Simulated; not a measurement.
## InRh: pressure against volume, fitted

```yaml
crystal:
  lattice:
    - [3.19600, 0.00000, 0.00000]
    - [0.00000, 3.19600, 0.00000]
    - [0.00000, 0.00000, 3.19600]
  atoms:
    - { symbol: In, position: [0.50000, 0.50000, 0.50000] }
    - { symbol: Rh, position: [0.00000, 0.00000, 0.00000] }
```

Atom numbers follow the list: In1, Rh2.

The cell is COD entry 1539275, as deposited and not checked against the literature; nothing was relaxed.

Spin–orbit coupling is left out, though it moves levels of the heavy atoms by tenths of an eV or more.

Level of theory: DFT, PBEsol, all-electron LAPW, scalar-relativistic.

Settings: a Γ-centred 10×10×10 k mesh, Fermi–Dirac smearing of 0.03 eV, basis error target 1 meV/atom, no spin polarisation.

The cell is scaled evenly. Fractional coordinates are held (clamped ions).

| V (Å³/atom) | P (GPa) |
| --- | --- |
| 15.670 | 6.56 |
| 15.996 | 2.51 |
| 16.159 | 0.67 |
| 16.323 | -1.07 |
| 16.486 | -2.71 |
| 16.649 | -4.24 |
| 16.976 | -7.05 |
| 17.302 | -9.50 |

(1) Fit a third-order Birch–Murnaghan curve to the pressures.

(2) Predict the pressure at the withheld volume, 15.343 Å³/atom.

## Answers

(1) P = (3B0/2)(y^(7/2) − y^(5/2))[1 + (3/4)(B0′ − 4)(y − 1)] with y = (V0/V)^(2/3) fits within 0.01 GPa for V0 = 16.221 Å³/atom, B0 = 173.9 GPa and B0′ = 5.14.

(2) There y = 1.0378, so the fit gives 11.15 GPa; the run gave 11.14 GPa.

Timing: 9 timed runs behind this (inputs of 2 atoms) needed 20 to 38 s of wall time each (median 22 s), on one thread of Arm Neoverse V1 or Intel Xeon Platinum 8259CL (Skylake/Cascade Lake). Launch command: `dft run input.yaml --threads 1 --pin off --max-ram 3072MiB --backend cpu --events-out ev --progress --plain --runs-dir out`. The hosts were shared, so the times are rough. The program was a development build.
